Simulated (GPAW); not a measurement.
# Te2Pd (Merenskyite) (P-3m1) in GPAW: convergence with k mesh

Aim: find how far k mesh must go before the results for Te2Pd (Merenskyite) settle, at PBE. This setting moves, with any that are tied to it; all else stays.

All numbers are computed with GPAW 26.7.0; they aren't measurements. Logs are shortened: lines on timing, memory, paths and dates and some standing lists are left out, and cuts for length are marked. The log counts tension as positive stress, the text compression.

### 1 The structure

Symmetry: P-3m1, No. 164, trigonal system. Conventional cell: a = 4.037 Å, b = 4.037 Å, c = 5.126 Å, α = 90.00°, β = 90.00°, γ = 120.00°. Around Te (site symmetry 3m) lie 3 Pd at 2.66 Å. Pd (site symmetry -3m) has 6 Te at 2.66 Å as nearest neighbours.

### 2 With k mesh 2 × 2 × 1

Input file run.py:

```python
from ase.dft.bandgap import bandgap
from ase.io import read, write
from ase.units import GPa
from gpaw import GPAW, PW

atoms = read('Te2Pd.xyz')

calc = GPAW(mode=PW(600),
            xc='PBE',
            kpts={'size': (2, 2, 1), 'gamma': True},
            occupations={'name': 'fermi-dirac', 'width': 0.05},
            nbands=26,
            convergence={'density': 1e-05, 'energy': 1e-05},
            maxiter=100,
            txt='gpaw.txt')
atoms.calc = calc
energy = atoms.get_potential_energy()
forces = atoms.get_forces()
stress = atoms.get_stress()
calc.write('gs.gpw')
write('result.traj', atoms)
print(f'Energy: {energy:.6f} eV')
print('Forces (eV/A):')
print(forces.round(4))
print('Stress (GPa):', (stress / GPa).round(3))
print('Fermi level:', round(calc.get_fermi_level(), 4), 'eV')
print(f'Gap: {bandgap(calc)[0]:.4f} eV, direct: {bandgap(calc, direct=True)[0]:.4f} eV')
```

Input file Te2Pd.xyz:

```xyz
3
Lattice="4.0365000000 0.0000000000 0.0000000000 -2.0182500000 3.4957115424 0.0000000000 0.0000000000 0.0000000000 5.1262000000" Properties=species:S:1:pos:R:3 pbc="T T T"
Te     2.0182500002      1.1652371807      3.8446500000
Te    -0.0000000002      2.3304743617      1.2815500000
Pd     0.0000000000      0.0000000000      0.0000000000
```

Potentials or basis: GPAW PAW data sets (gpaw-data 1.2.1), pw.

Launch:

```sh
$ OMP_NUM_THREADS=1 python run.py
```

Wall time 5.1 s (1 thread of Arm Neoverse V1, shared host); peak memory 0.15 GiB.

Results:

| Item | Value |
| --- | --- |
| Free energy | -11.2028 eV |
| Pressure | 6.9 GPa |
| Largest force | 0.330 eV/Å |
| Band gap on the k mesh | none (metal or under the smearing width) |

### 3 With k mesh 3 × 3 × 2

run.py, as its differences from that of step 2:

```diff
@@ -9,3 +9,3 @@
             xc='PBE',
-            kpts={'size': (2, 2, 1), 'gamma': True},
+            kpts={'size': (3, 3, 2), 'gamma': True},
             occupations={'name': 'fermi-dirac', 'width': 0.05},
```

Te2Pd.xyz is that of step 2.

Potentials or basis: GPAW PAW data sets (gpaw-data 1.2.1), pw.

Launch:

```sh
$ OMP_NUM_THREADS=1 python run.py
```

Run time: 9.8 s. Hardware: 1 thread of Arm Neoverse V1, shared host; peak memory 0.16 GiB.

Results:

```
Free energy            : -11.0419 eV
Pressure               : 7.5 GPa
Largest force          : 0.823 eV/Å
Band gap on the k mesh : none (metal or under the smearing width)
```

### 4 With k mesh 4 × 4 × 3

run.py, as its differences from that of step 3:

```diff
@@ -9,3 +9,3 @@
             xc='PBE',
-            kpts={'size': (3, 3, 2), 'gamma': True},
+            kpts={'size': (4, 4, 3), 'gamma': True},
             occupations={'name': 'fermi-dirac', 'width': 0.05},
```

Te2Pd.xyz is that of step 3.

Launch:

```sh
$ OMP_NUM_THREADS=1 python run.py
```

Run time: 14 s. Hardware: 1 thread of Arm Neoverse V1, shared host; peak memory 0.16 GiB.

It converged, with:

```yaml
Free_energy: -11.2398 eV
Pressure: 6.4 GPa
Largest_force: 0.645 eV/Å
Band_gap_on_the_k_mesh: none (metal or under the smearing width)
```

### 5 With k mesh 5 × 5 × 4

run.py, as its differences from that of step 4:

```diff
@@ -9,3 +9,3 @@
             xc='PBE',
-            kpts={'size': (4, 4, 3), 'gamma': True},
+            kpts={'size': (5, 5, 4), 'gamma': True},
             occupations={'name': 'fermi-dirac', 'width': 0.05},
```

Te2Pd.xyz is that of step 4.

Launch:

```sh
$ OMP_NUM_THREADS=1 python run.py
```

Wall time 23 s (1 thread of Arm Neoverse V1, shared host); peak memory 0.17 GiB.

Results (log left out):

```yaml
Free_energy: -11.2002 eV
Pressure: 6.2 GPa
Largest_force: 0.817 eV/Å
Band_gap_on_the_k_mesh: none (metal or under the smearing width)
```

### 6 With k mesh 6 × 6 × 4

run.py, as its differences from that of step 5:

```diff
@@ -9,3 +9,3 @@
             xc='PBE',
-            kpts={'size': (5, 5, 4), 'gamma': True},
+            kpts={'size': (6, 6, 4), 'gamma': True},
             occupations={'name': 'fermi-dirac', 'width': 0.05},
```

Te2Pd.xyz is that of step 5.

Potentials or basis: GPAW PAW data sets (gpaw-data 1.2.1), pw.

Launch:

```sh
$ OMP_NUM_THREADS=1 python run.py
```

Wall time 32 s (1 thread of Arm Neoverse V1, shared host); peak memory 0.18 GiB.

The run converged. Its results:

```yaml
Free_energy: -11.1877 eV
Pressure: 6.2 GPa
Largest_force: 0.914 eV/Å
Band_gap_on_the_k_mesh: none (metal or under the smearing width)
```

### 7 With k mesh 7 × 7 × 5

run.py, as its differences from that of step 6:

```diff
@@ -9,3 +9,3 @@
             xc='PBE',
-            kpts={'size': (6, 6, 4), 'gamma': True},
+            kpts={'size': (7, 7, 5), 'gamma': True},
             occupations={'name': 'fermi-dirac', 'width': 0.05},
```

Te2Pd.xyz is that of step 6.

Launch:

```sh
$ OMP_NUM_THREADS=1 python run.py
```

Wall time 41 s (1 thread of Arm Neoverse V1, shared host); peak memory 0.2 GiB.

The run converged. Its results:

* Free energy: -11.1990 eV
* Pressure: 6.3 GPa
* Largest force: 0.851 eV/Å
* Band gap on the k mesh: none (metal or under the smearing width)

### 8 With k mesh 8 × 8 × 6

run.py, as its differences from that of step 7:

```diff
@@ -9,3 +9,3 @@
             xc='PBE',
-            kpts={'size': (7, 7, 5), 'gamma': True},
+            kpts={'size': (8, 8, 6), 'gamma': True},
             occupations={'name': 'fermi-dirac', 'width': 0.05},
```

Te2Pd.xyz is that of step 7.

Launch:

```sh
$ OMP_NUM_THREADS=1 python run.py
```

Run time: 63 s. Hardware: 1 thread of Arm Neoverse V1, shared host; peak memory 0.22 GiB.

Results (log left out):

- Free energy: -11.1899 eV
- Pressure: 6.2 GPa
- Largest force: 0.937 eV/Å
- Band gap on the k mesh: none (metal or under the smearing width)

### 9 With k mesh 10 × 10 × 7

run.py, as its differences from that of step 8:

```diff
@@ -9,3 +9,3 @@
             xc='PBE',
-            kpts={'size': (8, 8, 6), 'gamma': True},
+            kpts={'size': (10, 10, 7), 'gamma': True},
             occupations={'name': 'fermi-dirac', 'width': 0.05},
```

Te2Pd.xyz is that of step 8.

Potentials or basis: GPAW PAW data sets (gpaw-data 1.2.1), pw.

Launch:

```sh
$ OMP_NUM_THREADS=1 python run.py
```

gpaw.txt:

```text
__  _  _
 | _ |_)|_||  |
 |__||  | ||/\| - 26.7.0

Input parameters:
  mode=PW(ecut=600.0),
  convergence={'density': 1e-05, 'energy': 1e-05},
  kpts=MonkhorstPack(size=(10, 10, 7), gamma=True),
  maxiter=100,
  nbands=26,
  occupations=Occupations(name='fermi-dirac', width=0.05),
  xc=XC(name='PBE')

Diagonalizing LCAO Hamiltonian
Converting LCAO to pw mode

             Te

         Te

       Pd

Atoms  # Å, Bohr magnetons
|   | symbol |         x |        y |        z |    initial magnetic moments |
|---|--------|-----------|----------|----------|-----------------------------|
| 0 |     Te |  2.018250 | 1.165237 | 3.844650 | ( 0.0000,  0.0000,  0.0000) |
| 1 |     Te | -0.000000 | 2.330474 | 1.281550 | ( 0.0000,  0.0000,  0.0000) |
| 2 |     Pd |  0.000000 | 0.000000 | 0.000000 | ( 0.0000,  0.0000,  0.0000) |

Unit cell  # Å
| periodic |         x |        y |        z |  lengths |     angles |
|----------|-----------|----------|----------|----------|------------|
|      yes |  4.036500 | 0.000000 | 0.000000 | 4.036500 |  90.000000 |
|      yes | -2.018250 | 3.495712 | 0.000000 | 4.036500 |  90.000000 |
|      yes |  0.000000 | 0.000000 | 5.126200 | 5.126200 | 120.000000 |

Number of symmetries: 12
Symmetry operations  # r_c * U_cc + t_c -> r_c
|    | kind |            matrix            |
|----|------|------------------------------|
|  0 |  σ   |  1, 1, 0,  0,-1, 0,  0, 0, 1 |
|  1 |  S6  |  1, 1, 0, -1, 0, 0,  0, 0,-1 |
|  2 |  E   |  1, 0, 0,  0, 1, 0,  0, 0, 1 |
|  3 |  C2  |  1, 0, 0, -1,-1, 0,  0, 0,-1 |
|  4 |  C2  |  0, 1, 0,  1, 0, 0,  0, 0,-1 |
|  5 |  C3  |  0, 1, 0, -1,-1, 0,  0, 0, 1 |
|  6 |  S6  |  0,-1, 0,  1, 1, 0,  0, 0,-1 |
|  7 |  σ   |  0,-1, 0, -1, 0, 0,  0, 0, 1 |
|  8 |  σ   | -1, 0, 0,  1, 1, 0,  0, 0, 1 |
|  9 |  i   | -1, 0, 0,  0,-1, 0,  0, 0,-1 |
| 10 |  C3  | -1,-1, 0,  1, 0, 0,  0, 0, 1 |
| 11 |  C2  | -1,-1, 0,  0, 1, 0,  0, 0,-1 |

BZ-sampling:
  Number of BZ points: 700
  Number of IBZ points: 80

  Monkhorst-Pack size: [10, 10, 7]
  Monkhorst-Pack shift: [0.05, 0.05, 0.0]

K-points  # in reciprocal-cell coordinates
[... 85 lines left out ...]

    Using partial waves for Pd as LCAO basis

Reference energy: -506808.857586  # eV

eigensolver:
  PPCG
  Converge bands: occupied
  niter=2

density mixing:
  MSR1-Mixer
  Pratt-step length: 0.05
  Maximum mixing coefficient: 0.75
  Old densities: 10
  SVD Regularization: 0.005
  Good broyden scale: 1.0
  Trust region scale: 1.0
  Backstep threshold: 4.0
  History deletion threshold: 6.0
  Fourier metric: weight=20.0, sigma=0.015

occupation numbers:
  Fermi-Dirac:
    width: 0.0500  # eV

poisson solver:
  ecut: 4800.0  # eV

xc functional:
  name: PBE with 2 nearest neighbor stencil

convergence criteria:
[... 6 lines left out ...]
|iter     | |      energy | eigst |  dens |
|---------|-|-------------|-------|-------|
|iter:   1| |  -14.328853 | +0.41 |       |
|iter:   2| |  -12.630800 | -1.39 | -0.86 |
|iter:   3| |  -11.255783 | -1.02 | -1.01 |
|iter:   4| |  -11.213130 | -2.52 | -1.46 |
|iter:   5| |  -11.182654 | -2.74 | -1.63 |
|iter:   6| |  -11.181190 | -4.11 | -2.27 |
|iter:   7| |  -11.181125 | -4.97 | -2.82 |
|iter:   8| |  -11.181132c| -5.92 | -3.47 |
|iter:   9| |  -11.181132c| -7.02 | -4.07 |
|iter:  10| |  -11.181132c| -7.98c| -4.63 |
|iter:  11| |  -11.181132c| -8.20c| -5.34c|

Converged in 11 steps
Energy contributions relative to reference atoms: (reference = -506808.857586)

Energy contributions:
  Kinetic:          15.630828
  Coulomb:         -18.475993
  Zero:              0.085326
  External:          0.000000
  Xc:               -8.414818
  Entropy:          -0.012949
  Spinorbit:         0.000000
  ----------------------------
  Free energy:     -11.187607
  Extrapolated:    -11.181132

dipole moment: (-6.016111, -10.420210, -15.280460)  # |e|*Ang

Fermi level: 8.200
Eigenvalues  # (at kpt = [0.000, 0.000, 0.000])
| band index |      eig [eV] | occ [0-2] |
|------------|---------------|-----------|
|          0 |       -43.020 |     2.000 |
|        ... |               |           |
|          5 |         1.947 |     2.000 |
|          6 |         2.736 |     2.000 |
|          7 |         2.736 |     2.000 |
|          8 |         4.526 |     2.000 |
|          9 |         4.526 |     2.000 |
|         10 |         5.802 |     2.000 |
[... 8 lines left out ...]
|         19 |        14.531 |     0.000 |
|         20 |        17.779 |     0.000 |
|        ... |               |           |
|         25 |        18.928 |     0.000 |

No gap
No difference between direct/indirect transitions

Forces  # eV/Ang
|        x |       y |        z |
|----------|---------|----------|
|  0.00000 | 0.00000 | -0.89225 |  # Te   0
| -0.00000 | 0.00000 |  0.89225 |  # Te   1
|  0.00000 | 0.00000 |  0.00000 |  # Pd   2

Stress tensor  # eV/Ang^3
|         x |         y |         z |
|-----------|-----------|-----------|
| -0.041133 | -0.000000 |  0.000000 |
| -0.000000 | -0.041133 |  0.000000 |
|  0.000000 |  0.000000 | -0.035373 |

# Writing to gs.gpw (mode='')
```

stdout:

```text
Energy: -11.181132 eV
Forces (eV/A):
[[ 0.      0.     -0.8923]
 [-0.      0.      0.8923]
 [ 0.      0.      0.    ]]
Stress (GPa): [-6.59  -6.59  -5.667  0.     0.    -0.   ]
Fermi level: 8.1999 eV
Gap: 0.0000 eV, direct: 0.0000 eV
```

It took 1.7 min on 1 thread of Arm Neoverse V1, shared host; peak memory 0.27 GiB.

What came out:

```
Free energy            : -11.1876 eV
Pressure               : 6.3 GPa
Largest force          : 0.892 eV/Å
Band gap on the k mesh : none (metal or under the smearing width)
```

### 10 Result

| k mesh | energy less the tightest run, at zero smearing (meV/atom) | pressure (GPa) | largest force (eV/Å) | SCF cycles | CPU time (s) | peak memory (GiB) |
| --- | --- | --- | --- | --- | --- | --- |
| 2 × 2 × 1 | 1.71 | 6.87 | 0.330 | 11 | 5.1 | 0.15 |
| 3 × 3 × 2 | 51.74 | 7.51 | 0.823 | 11 | 9.7 | 0.16 |
| 4 × 4 × 3 | -17.63 | 6.39 | 0.645 | 11 | 14 | 0.16 |
| 5 × 5 × 4 | -5.36 | 6.15 | 0.817 | 11 | 23 | 0.17 |
| 6 × 6 × 4 | 0.28 | 6.19 | 0.914 | 11 | 32 | 0.18 |
| 7 × 7 × 5 | -4.05 | 6.33 | 0.851 | 11 | 41 | 0.2 |
| 8 × 8 × 6 | -0.83 | 6.23 | 0.937 | 11 | 63 | 0.22 |
| 10 × 10 × 7 | 0.00 | 6.28 | 0.892 | 11 | 100 | 0.27 |

Against the tightest run, the energy stays within 1 meV/atom from 8 × 8 × 6 on; the pressure stays within 0.1 GPa from 6 × 6 × 4 on. Not settled before the last step: the largest force (to 0.005 eV/Å). Meshes of other sizes hit other points, so gaps and Fermi surfaces needn't settle smoothly. The tightest run that finished is the yardstick and may itself not be fully converged.

Caveats: the cell's inner coordinates are idealised or old, which leaves forces on the atoms.
